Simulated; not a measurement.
**TlCl with Te replacing Cl — gradients around a point defect**

Defect: Te replacing Cl, cell charge -1, 32 atoms; a supercell of TlCl (CsCl type, Pm-3m) built from a computed structure from the Materials Project (it need not be an observed phase), with all atoms left at the host's positions.

Space group Fm-3m (No. 225); a = 15.3499 Å.

| site | Wyckoff | site symmetry | x | y | z |
| --- | --- | --- | --- | --- | --- |
| Tl1 | 32f | .3m | 0.3750 | 0.8750 | 0.8750 |
| Tl6 | 32f | .3m | 0.6250 | 0.1250 | 0.3750 |
| Te | 4b | m-3m | 0.5000 | 0.0000 | 0.0000 |
| Cl18 | 24d | m.mm | 0.5000 | 0.2500 | 0.2500 |
| Cl21 | 8c | -43m | 0.7500 | 0.2500 | 0.2500 |
| Cl24 | 24e | 4m.m | 0.7500 | 0.5000 | 0.5000 |
| Cl28 | 4a | m-3m | 0.0000 | 0.5000 | 0.5000 |

One atom of each set is listed; the run and its k-mesh use a cell of 32 atoms with edges of 10.85, 10.85, 10.85 Å.

Level of theory: DFT, PBE, plane waves and PAW, scalar-relativistic, 420 eV cutoff, Γ-centred 2×2×2 k-points, Fermi–Dirac smearing 0.01 eV, cell charge -1.

V_zz is the principal component of the electric field gradient with the largest magnitude, η = (V_xx − V_yy)/V_zz and C_Q = eQV_zz/h.

Moments used: Q(35Cl) = -81.12 mb. A dash for C_Q marks nuclei without such a moment.

Problem. What gradients do the nuclei at and around the defect feel?

Solution. The run is not spin-polarised.

```tsv
site	atoms alike	distance (Å)	to the next image (Å)	V_zz (10²¹ V/m²)	η	C_Q (MHz)
Te	1	0.00	10.85	0.00	–	–
Tl1	8	3.32	8.36	-18.46	0.00	–
Cl24	6	3.84	8.58	-0.72	0.00	1.42
Cl18	6	5.43	5.43	0.61	0.17	-1.20
Tl6	8	6.36	6.36	-0.85	0.00	–
Cl21	2	6.65	6.65	0.00	–	0
Cl28	1	7.67	7.67	0.00	–	0
```

In the pure host every site is cubic and has no gradient, so all of these come from the defect and its images.

The impurity has 8 Tl at 3.32 Å.

The defect repeats with the cell of 32 atoms, so it feels its images. Cl18, Tl6, Cl21 and Cl28 lie about as near to a second image as to the first, so V_zz and η there (zeros too) aren't those beside a lone defect. A uniform background compensates the cell's charge. Spin–orbit coupling is left out, which by the program's warning shifts gradients at and beside heavy atoms such as Tl by some per cent, and by up to a factor of two. The neighbours have not yet relaxed around the defect (largest force 0.22 eV/Å), so a real crystal will differ.

Timing: the run behind this (32 atoms in its input) took 61 s of wall time on one thread of Arm Neoverse V1. Launch command: `dft run input.yaml --threads 1 --pin off --max-ram 3072MiB --backend cpu --events-out ev --progress --plain --runs-dir out`. The machine was shared, and the program was a development build.
